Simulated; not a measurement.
Computed with DFT PBE, scalar-relativistic, plane waves, PAW. Settings: cutoff 420 eV, Γ-centred meshes spaced at most about 0.3 Å⁻¹, and about 0.25 Å⁻¹ or finer for metals (2π included), Gaussian smearing. No spin polarisation.

Each guess is relaxed in cell and atoms at zero pressure, on a coarse mesh first where it starts far from rest and then on a converged one. The steps can't lower the symmetry of the start, but it can rise. Energies are static (0 K, no zero-point motion).

Two unrelaxed guesses for Zr₂AlN:

A.

```xyz
4
Lattice="2.2698 -2.1235 0.0000 2.2698 2.1235 0.0000 -1.2637 0.0000 6.4221" Properties=species:S:1:pos:R:3 pbc="T T T"
Zr    1.8585    0.5083    4.5441
Zr    1.4175    0.5083    1.8780
Al    2.2698   -0.2987    0.0000
N     2.2698    1.3646    0.0000
```

B.

```xyz
4
Lattice="3.9076 0.0000 0.0000 -1.9538 3.3841 0.0000 0.0000 0.0000 4.7085" Properties=species:S:1:pos:R:3 pbc="T T T"
Zr    0.0000    2.2561    2.3542
Zr    1.9538    1.1280    2.3542
Al    0.0000    0.0000    2.3542
N     0.0000    0.0000    0.0000
```

Problem. Where do they end, and which end is lower?

Solution. A ends lower, by 1.29 eV/atom. A: C2 at 15.5 Å³/atom → I4/mmm at 16.0 Å³/atom; B: P6/mmm at 15.6 Å³/atom → P6/mmm at 19.9 Å³/atom. Counting Al or Zr atoms around N (for each partner element, those within 1.25 times its shortest distance or 1.15 times the sum of covalent radii, where it is the nearest in units of that sum or under 1.3; a plus sign parts groups by distance over the sum of covalent radii), the end of A has N 2+4 and the end of B has N 2. End of A. Conventional cell: a = 3.050 Å, c = 13.777 Å. Zr has 1 N at 2.19 Å, 4 Zr at 3.05 Å, 4 Al at 3.07 Å and 4 Zr at 3.30 Å; Al is surrounded by 4 N at 2.16 Å, 4 Al at 3.05 Å and 8 Zr at 3.07 Å; N has 4 Al at 2.16 Å and 2 Zr at 2.19 Å. End of B. Conventional cell: a = 5.097 Å, c = 3.539 Å. Around Zr lie 3 Zr at 2.94 Å, 3 Al at 2.94 Å, 6 N at 3.43 Å and 2 Zr at 3.54 Å; around Al lie 2 N at 1.77 Å and 6 Zr at 2.94 Å; N has 2 Al at 1.77 Å and 12 Zr at 3.43 Å.

Ends held by symmetry can be saddle points. Neither end is the lowest form computed: that has the MAX phase (211) type, space group P6_3/mmc (No. 194), is reached from a Materials Project cell and lies 0.60 eV/atom below the better end. Some candidate types were left out of the draw beforehand, so a known form may be missing.
